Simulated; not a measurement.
The calculation used DFT r2SCAN, scalar-relativistic, plane waves, PAW. Settings: cutoff 500 eV, Γ-centred meshes no coarser than 0.19 Å⁻¹ for metals and 0.3 Å⁻¹ for insulators (2π included), Gaussian smearing.

These are static lattice energies at zero pressure. Larger cells and other orderings weren't all tried, so the list isn't exhaustive. The k mesh leaves about 4 meV/atom of noise in metals. No run is spin-polarised.

17 distinct structures were compared, and only named types are asked about.

Problem. Which is lower for In, the samarium (9R) or the alpha-mercury structure, and by how much?

Solution. The alpha-mercury structure, by 11 meV/atom. It takes 27.2 Å³/atom against 26.3.

Problem. Which is lower for In, the alpha-gallium or the bcc structure, and by how much?

Solution. The alpha-gallium structure, by 44 meV/atom. It takes 28.9 Å³/atom against 26.6.

Problem. Which is lower for In, the samarium (9R) or the fcc structure, and by how much?

Solution. The fcc structure, by 8 meV/atom. It takes 26.3 Å³/atom against 26.3.

Time and hardware: 24 of the runs behind this (r2SCAN cell relaxation) took 11 s to 8.7 min of wall time each (median 78 s), on 1 to 8 threads of various Arm Neoverse and Intel Xeon processors (where recorded). Some hosts were shared, so the times are rough. The program was a development build.
